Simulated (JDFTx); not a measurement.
**BaO under changes of volume**

One of the cells (20.797 Å³/atom); the others are scaled copies at fixed shape and fractional positions:

```
CELL_PARAMETERS angstrom
0.00000 2.75000 2.75000
2.75000 0.00000 2.75000
2.75000 2.75000 0.00000
ATOMIC_POSITIONS crystal
Ba 0.00000 0.00000 0.00000
O 0.50000 0.50000 0.50000
```

```yaml
Program: JDFTx 1.7.0 (patched build)
Functional: PBEsol
Potentials_or_basis: PseudoDojo-SR-PBEsol-0.4.1-standard with smoothed tails
Cutoff: 1143 eV
Density_cutoff: 9143 eV
k_mesh: 8 × 8 × 8
Occupations: fermi-dirac, width 0.05 eV
Spin: no spin polarisation
```

```tsv
volume (Å³/atom)	energy over the lowest point (meV/atom)	pressure (GPa)	gap on the mesh (eV)
19.549	23.48	6.0	1.57
19.965	10.70	3.9	1.67
20.381	3.06	2.0	1.75
20.797	0.00	0.3	1.83
21.213	1.04	-1.1	1.90
21.629	5.73	-2.5	1.97
22.045	?	?	?
```

Q: What does the run at 22.045 Å³/atom give?

A: Energy over the lowest point 13.69 meV/atom; pressure -3.7 GPa; gap on the mesh 2.03 eV.

Worked out: A Birch-Murnaghan fit of order 3 (a polynomial in V^(-2/3)) to the other rows has its minimum at 20.89 Å³/atom with B0 = V·E''(V) = 77 GPa and B' = 4.7. It gives 13.69 meV/atom at 22.045 Å³/atom, against the run's 13.69, and -dE/dV = -3.6 GPa, against -3.7. A parabola through the other rows of the gap, of slope 3.03 eV per unit of ln V (its deformation potential) there, extrapolates to 2.03 eV, against the run's 2.03.

Energies are extrapolated to zero smearing.

Caveats: this release of the barium file is off; spin-orbit coupling is left out, which moves the levels of the heavy elements.

A mesh can miss the band edges.

Cost: 7 timed runs behind this (PBEsol equation of state; inputs of 2 atoms) took 1.8 to 2.1 min of wall time each (median 1.8 min), on one thread of Arm Neoverse V1. Launch command: `jdftx -c 1 -i BaO.in -o BaO.out`. The hosts were shared with other jobs.
